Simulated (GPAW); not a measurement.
NbB2, 3 atoms in the cell. The structure is hexagonal, space group P6/mmm (No. 191). Conventional cell: a = 3.086 Å, b = 3.086 Å, c = 3.306 Å, α = 90.00°, β = 90.00°, γ = 120.00°. Nb (site symmetry 6/mmm) is surrounded by 12 B at 2.43 Å. B (site symmetry -6m2) has 3 B at 1.78 Å as nearest neighbours. 

| Property | Result |
| --- | --- |
| Program | GPAW 26.7.0 |
| Task | single point |
| Functional | PBEh(alpha) |
| Potentials or basis | GPAW PAW data sets (gpaw-data 1.2.1) |
| Cutoff | 600 eV |
| Basis | pw |
| k mesh | 3 × 3 × 3 |
| Occupations | fermi-dirac, width 0.05 eV |
| Spin | no spin polarisation |
| Maxiter | 60 |
| Ranks | 4 |
| exact-exchange share | 0.5 |

Potentials or basis: GPAW PAW data sets (gpaw-data 1.2.1), pw.

Command:

```console
$ OMP_NUM_THREADS=1 mpirun -n 4 gpaw python run.py
```

Hardware: 4 MPI ranks on Arm Neoverse V2, with other jobs on the host.

Task: Estimate the wall time of this run.

Result: Run time: 5.7 min on 4 MPI ranks on Arm Neoverse V2, with other jobs on the host, peak memory 0.18 GiB a rank. Counts: scf iterations 35, plane waves 925, bands 17, k points 6.
